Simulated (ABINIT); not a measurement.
# GeI2 (P-3m1) in ABINIT: reference runs, part 2 of 2

ABINIT 10.8.3 (patched build).

## 3. Single point, PBE (atoms moved at random, drawn with an rms of 0.05 Å)

File run.abi:

```
pp_dirpath "./"
pseudos "I.GGA_PBE-JTH.xml, Ge.GGA_PBE-JTH.xml"

acell 3*1.0
rprim
     7.8045688947     0.0000000000     0.0000000000
    -3.9022844474     6.7589549283     0.0000000000
     0.0000000000     0.0000000000    12.8312403862
ntypat 2
znucl 53 32
natom 3
typat 1 1 2
xred
     0.6781190000     0.3413790000     0.7441860000
     0.3320820000     0.6689740000     0.2516640000
    -0.0067060000    -0.0073300000     0.0063150000
chkprim 0
chksymtnons 0
tolsym 1.0e-6

ecut 22.0
pawecutdg 44.0

kptopt 1
ngkpt 8 8 4
nshiftk 1
shiftk 0.0 0.0 0.0

ixc 11

nband 18
occopt 3
tsmear 0.00183747

nstep 100
tolvrs 1.0e-9

iomode 3
prtwf 0
prteig 0
prtebands 0
enunit 1
prtden 1
prtvha 1
prtvclmb 1
prtpot 1
```

Potentials or basis: JTH PAW PBE v2.0.

Run with:

```bash
$ abinit run.abi > log 2>&1
```

run.abo:

```text
.Version 10.8.3 of ABINIT
 Symmetries : space group P1 (#  1); Bravais aP (primitive triclinic)
================================================================================
 Values of the parameters that define the memory need of the present run
     intxc =       0    ionmov =       0      iscf =      17    lmnmax =      18
     lnmax =       6     mgfft =      60  mpssoang =       3    mqgrid =    3832
     natom =       3  nloc_mem =       2    nspden =       1   nspinor =       1
    nsppol =       1      nsym =       1    n1xccc =       1    ntypat =       2
    occopt =       3   xclevel =       2
       mpw =        3356          nfft =       77760          nkpt =         132
 PAW method is used; the additional fine FFT grid is defined by:
   mgfftf=        80    nfftf =    184320
================================================================================
================================================================================

--------------------------------------------------------------------------------
------------- Echo of variables that govern the present computation ------------
--------------------------------------------------------------------------------
 -outvars: echo values of preprocessed input variables --------
            acell      1.0000000000E+00  1.0000000000E+00  1.0000000000E+00 Bohr
              amu      1.26904470E+02  7.26100000E+01
          chkprim           0
      chksymtnons           0
             ecut      2.20000000E+01 Hartree
           enunit           1
                       outvar_i_n : Printing only first  50 k-points.
              ixc          11
                       outvar_i_n : Printing only first  50 k-points.
         kptrlatt        8    0    0      0    8    0      0    0    4
          kptrlen      5.13249615E+01
            natom           3
            nband          18
            ngfft          36      36      60
          ngfftdg          48      48      80
             nkpt         132
            nstep         100
             nsym           1
           ntypat           2
                       prtocc : prtvol=0, do not print more k-points.
           occopt           3
        pawecutdg      4.40000000E+01 Hartree
         pawxcdev           0
        prtebands           0
           prteig           0
           prtpot           1
         prtvclmb           1
           prtvha           1
            prtwf           0
            rprim      7.8045688947E+00  0.0000000000E+00  0.0000000000E+00
                      -3.9022844474E+00  6.7589549283E+00  0.0000000000E+00
                       0.0000000000E+00  0.0000000000E+00  1.2831240386E+01
          spgroup           1
           tolsym      1.00000000E-06
           tolvrs      1.00000000E-09
           tsmear      1.83747000E-03 Hartree
            typat      1  1  2
           useylm           1
                       outvars : Printing only first  50 k-points.
           xangst      2.0956838336E+00  1.2210051196E+00  5.0530229366E+00
                      -9.9326500110E-03  2.3927092144E+00  1.7087985588E+00
                      -1.2559329991E-02 -2.6217100428E-02  4.2878849971E-02
            xcart      3.9602684919E+00  2.3073652745E+00  9.5488294580E+00
                      -1.8769988225E-02  4.5215651142E+00  3.2291612806E+00
                      -2.3733694008E-02 -4.9543139624E-02  8.1029283039E-02
             xred      6.7811900000E-01  3.4137900000E-01  7.4418600000E-01
                       3.3208200000E-01  6.6897400000E-01  2.5166400000E-01
                      -6.7060000000E-03 -7.3300000000E-03  6.3150000000E-03
            znucl       53.00000   32.00000

================================================================================

 chkinp: Checking input parameters for consistency.

================================================================================
== DATASET  1 ==================================================================

--- !DatasetInfo
[... 110 lines left out ...]
 Atom  Sphere_radius  Integrated_density
    1        2.30022          3.97489909
    2        2.30022          3.98867218
    3        2.30477         12.06876643

================================================================================

 ----iterations are completed or convergence reached----

 Mean square residual over all n,k,spin=   12.444E-08; max=  27.767E-05
 reduced coordinates (array xred) for    3 atoms
       0.678119000000      0.341379000000      0.744186000000
       0.332082000000      0.668974000000      0.251664000000
      -0.006706000000     -0.007330000000      0.006315000000
 rms dE/dt=  5.9766E-02; max dE/dt=  1.0376E-01; dE/dt below (all hartree)
    1       0.013197229205      0.002778468703      0.036307083211
    2      -0.008330884814      0.005731541419     -0.140277864561
    3      -0.005089862581     -0.008737484923      0.103755354396

 cartesian coordinates (angstrom) at end:
    1      2.09568383356804     1.22100511964913     5.05302293656843
    2     -0.00993265001096     2.39270921442783     1.70879855883954
    3     -0.01255932999128    -0.02621710042805     0.04287884997088

 cartesian forces (hartree/bohr) at end:
    1     -0.00170050843904    -0.00140408707733    -0.00283518125301
    2      0.00105789043087    -0.00024843736863     0.01092692922556
    3      0.00064261800817     0.00165252444596    -0.00809174797255
 frms,max,avg= 4.7387323E-03 1.0926929E-02   9.546E-06  1.673E-05  5.596E-06 h/b

 cartesian forces (eV/Angstrom) at end:
    1     -0.08744365975572    -0.07220106048194    -0.14579088179867
    2      0.05439891315563    -0.01277516314199     0.56188529232659
    3      0.03304474660009     0.08497622362393    -0.41609441052793
 frms,max,avg= 2.4367541E-01 5.6188529E-01   4.909E-04  8.603E-04  2.878E-04 e/A
 length scales=  1.000000000000  1.000000000000  1.000000000000 bohr
              =  0.529177210544  0.529177210544  0.529177210544 angstroms
 Fermi (or HOMO) energy (eV) =  -0.98008   Average Vxc (eV)=  -8.71737
 Eigenvalues (   eV  ) for nkpt= 132  k points:
 kpt#   1, nband= 18, wtk=  0.00391, kpt=  0.0000  0.0000  0.0000 (reduced coord)
 -26.32967  -26.32807  -26.32563  -26.32314  -26.32202  -15.42844  -14.31802   -9.16119
  -3.52604   -3.44035   -3.25840   -3.24418   -3.15419   -3.02341    0.15403    0.63464
   0.71487    4.51318
 prteigrs : prtvol=0 or 1, do not print more k-points.

--- !EnergyTerms
iteration_state     : {dtset: 1, }
comment             : Components of total free energy in Hartree
kinetic             :  1.32926712011212E+01
hartree             :  3.55707768329567E+01
xc                  : -1.08276388929574E+01
Ewald energy        : -5.83339640604971E+01
psp_core            :  7.71633617820846E+00
local_psp           : -1.01903256427975E+02
PAW spherical_terms : -4.45659933639880E+00
internal            : -1.18941674505542E+02
'-kT*entropy'       : -1.00886264236570E-11
total_energy        : -1.18941674505552E+02
total_energy_eV     : -3.23656784571433E+03
...

--- !EnergyTermsDC
iteration_state     : {dtset: 1, }
comment             : '"Double-counting" decomposition of free energy'
band_energy         : -1.43554169033949E+01
Ewald energy        : -5.83339640604971E+01
psp_core            :  7.71633617820846E+00
xc_dc               : -3.59025399354789E+01
PAW spherical_terms : -1.80660893695616E+01
internal            : -1.18941674090724E+02
'-kT*entropy'       : -1.00886264236570E-11
total_energy_dc     : -1.18941674090734E+02
total_energy_dc_eV  : -3.23656783442656E+03
...

--- !EnergyTermsWithPAWCore
iteration_state     : {dtset: 1, }
comment             : 'Components of total free energy, including PAW core contributions'
Total energy        : -1.63319352775973E+04
Total energy DC     : -1.63319352771825E+04
Total energy (eV)   : -4.44414598983063E+05
Total energy DC (eV): -4.44414598971776E+05
...

 Cartesian components of stress tensor (hartree/bohr^3)
  sigma(1 1)= -1.25283929E-04  sigma(3 2)= -4.99429098E-06
  sigma(2 2)= -1.29404980E-04  sigma(3 1)= -1.21415356E-05
  sigma(3 3)= -1.14626786E-04  sigma(2 1)=  6.44721328E-06

-Cartesian components of stress tensor (GPa)         [Pressure=  3.6219E+00 GPa]
- sigma(1 1)= -3.68598046E+00  sigma(3 2)= -1.46937114E-01
- sigma(2 2)= -3.80722595E+00  sigma(3 1)= -3.57216309E-01
- sigma(3 3)= -3.37243648E+00  sigma(2 1)=  1.89683563E-01

== END DATASET(S) ==============================================================
================================================================================

 -outvars: echo values of variables after computation  --------
            acell      1.0000000000E+00  1.0000000000E+00  1.0000000000E+00 Bohr
           etotal     -1.1894167409E+02
            fcart     -1.7005084390E-03 -1.4040870773E-03 -2.8351812530E-03
                       1.0578904309E-03 -2.4843736863E-04  1.0926929226E-02
                       6.4261800817E-04  1.6525244460E-03 -8.0917479725E-03
            rprim      7.8045688947E+00  0.0000000000E+00  0.0000000000E+00
                      -3.9022844474E+00  6.7589549283E+00  0.0000000000E+00
                       0.0000000000E+00  0.0000000000E+00  1.2831240386E+01
           strten     -1.2528392945E-04 -1.2940497998E-04 -1.1462678627E-04
                      -4.9942909798E-06 -1.2141535570E-05  6.4472132762E-06
           xangst      2.0956838336E+00  1.2210051196E+00  5.0530229366E+00
                      -9.9326500110E-03  2.3927092144E+00  1.7087985588E+00
                      -1.2559329991E-02 -2.6217100428E-02  4.2878849971E-02
             xred      6.7811900000E-01  3.4137900000E-01  7.4418600000E-01
                       3.3208200000E-01  6.6897400000E-01  2.5166400000E-01
                      -6.7060000000E-03 -7.3300000000E-03  6.3150000000E-03
 Calculation completed.
```

Results:

```yaml
Free_energy: -3236.5678 eV
Pressure: 3.6 GPa
Largest_force: 0.565 eV/Å
Band_gap_on_the_k_mesh: 1.93 eV, indirect (least direct gap 1.94 eV)
Valence_electrons_inside_the_program's_atomic_spheres: I 3.97, 3.99; Ge 12.07
```

Forces in eV/Å, atoms in the order of the input:
```
I   -0.087 -0.072 -0.146
I    0.054 -0.013  0.562
Ge   0.033  0.085 -0.416
```

Caveat: spin-orbit coupling is left out, which moves the levels of the heavy elements; the cell's inner coordinates are idealised or old, which leaves forces on the atoms.
